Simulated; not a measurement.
**Relaxation of NaZr8S16**

Method: DFT PBE, scalar-relativistic, plane waves, PAW. Settings: 420 eV cutoff, 2×2×2 k-mesh, shifted by half a step, Gaussian smearing of 0.02 eV, no spin polarisation.

What was changed: Na interstitial, charge +1, atoms relaxed.

In a supercell of 25 atoms the defect feels its periodic images.

Spin polarisation was left out.

Command:

```bash
dft run input.yaml --threads 4 --pin off --max-ram 10240MiB --backend cpu --events-out ev --progress --plain --runs-dir out
```

Input:

```yaml
crystal:
  lattice:
    - [-5.5278126792, -3.1914841384, 6.7579064593]
    - [-5.5278126792, -3.1914841384, -6.7579064593]
    - [9.213021132, -3.1914841384, 0.0]
  atoms:
    - { symbol: Zr, position: [0.875, 0.875, 0.25] }
    - { symbol: Zr, position: [0.75, 0.75, 0.5] }
    - { symbol: Zr, position: [0.5, 0.5, 0.0] }
    - { symbol: Zr, position: [0.625, 0.625, 0.75] }
    - { symbol: Zr, position: [0.375, 0.375, 0.25] }
    - { symbol: Zr, position: [0.25, 0.25, 0.5] }
    - { symbol: Zr, position: [0.0, 0.0, 0.0] }
    - { symbol: Zr, position: [0.125, 0.125, 0.75] }
    - { symbol: S, position: [0.1011751102, 0.3154915565, 0.25] }
    - { symbol: S, position: [0.9761751102, 0.1904915565, 0.5] }
    - { symbol: S, position: [0.7261751102, 0.9404915565, 0.0] }
    - { symbol: S, position: [0.8511751102, 0.0654915565, 0.75] }
    - { symbol: S, position: [0.6011751102, 0.8154915565, 0.25] }
    - { symbol: S, position: [0.4761751102, 0.6904915565, 0.5] }
    - { symbol: S, position: [0.2261751102, 0.4404915565, 0.0] }
    - { symbol: S, position: [0.3511751102, 0.5654915565, 0.75] }
    - { symbol: S, position: [0.7738248898, 0.5595084435, 0.0] }
    - { symbol: S, position: [0.6488248898, 0.4345084435, 0.25] }
    - { symbol: S, position: [0.3988248898, 0.1845084435, 0.75] }
    - { symbol: S, position: [0.5238248898, 0.3095084435, 0.5] }
    - { symbol: S, position: [0.2738248898, 0.0595084435, 0.0] }
    - { symbol: S, position: [0.1488248898, 0.9345084435, 0.25] }
    - { symbol: S, position: [0.8988248898, 0.6845084435, 0.75] }
    - { symbol: S, position: [0.0238248898, 0.8095084435, 0.5] }
    - { symbol: Na, position: [0.0805400406, 0.5150957357, 0.7552803208] }
total_charge: 1
basis:
  ecutwfc: 420
  xc_grid: 2
kpoints:
  mp_grid: { grid: [2, 2, 2], shift: [0.5, 0.5, 0.5] }
hamiltonian:
  xc: pbe
scf:
  occupations: { method: gaussian, width: 0.02 }
output:
  forces: true
  stress: false
  eigenvalues: true
  write_density: true
  write_potential: true
  elf: true
  volumetric_format: npy
relax:
  adjacent_minimum: "off"
  f_tol: 0.02
  max_steps: 60
```

F is the free energy.

Steps:

| step | F − F(1) (eV) | largest force component (eV/Å) |
| --- | --- | --- |
| 1 | 0.0000 | 1.192 |
| 2 | -0.1543 | 0.584 |
| 3 | -0.2789 | 0.159 |
| 4 | -0.3397 | 0.081 |
| 5 | -0.3488 | 0.036 |
| 6 | -0.3500 | 0.007 |

Relaxed structure:

```cif
data_structure
_symmetry_space_group_name_H-M 'P 1'
_symmetry_Int_Tables_number 1
_cell_length_a 9.2958
_cell_length_b 9.2958
_cell_length_c 9.7501
_cell_angle_alpha 116.713
_cell_angle_beta 116.713
_cell_angle_gamma 93.269
_cell_volume 635.85
loop_
_atom_site_label
_atom_site_type_symbol
_atom_site_fract_x
_atom_site_fract_y
_atom_site_fract_z
_atom_site_occupancy
Zr1 Zr 0.87837 0.86905 0.24779 1
Zr2 Zr 0.73439 0.76608 0.49624 1
Zr3 Zr 0.51577 0.48860 0.00302 1
Zr4 Zr 0.61257 0.63855 0.75023 1
Zr5 Zr 0.38068 0.37157 0.25260 1
Zr6 Zr 0.26292 0.23588 0.49741 1
Zr7 Zr 0.98837 0.02018 0.00429 1
Zr8 Zr 0.13721 0.11022 0.75021 1
S1 S 0.11136 0.32491 0.26539 1
S2 S 0.98648 0.18164 0.50022 1
S3 S 0.72107 0.94885 0.00743 1
S4 S 0.85594 0.07968 0.75020 1
S5 S 0.59630 0.80965 0.23505 1
S6 S 0.46388 0.69171 0.49305 1
S7 S 0.23641 0.43167 0.00012 1
S8 S 0.34913 0.55495 0.75024 1
S9 S 0.77633 0.55939 0.99077 1
S10 S 0.65785 0.44273 0.26339 1
S11 S 0.40936 0.17383 0.75019 1
S12 S 0.53569 0.31889 0.50962 1
S13 S 0.27037 0.05565 0.00518 1
S14 S 0.14473 0.92963 0.23706 1
S15 S 0.88314 0.70618 0.75028 1
S16 S 0.01548 0.80066 0.49531 1
Na1 Na 0.05672 0.50496 0.75001 1
```

The run converged. Time: 100 s on 4 threads of Arm Neoverse V1, with other jobs on the host, peak memory 1.7 GiB.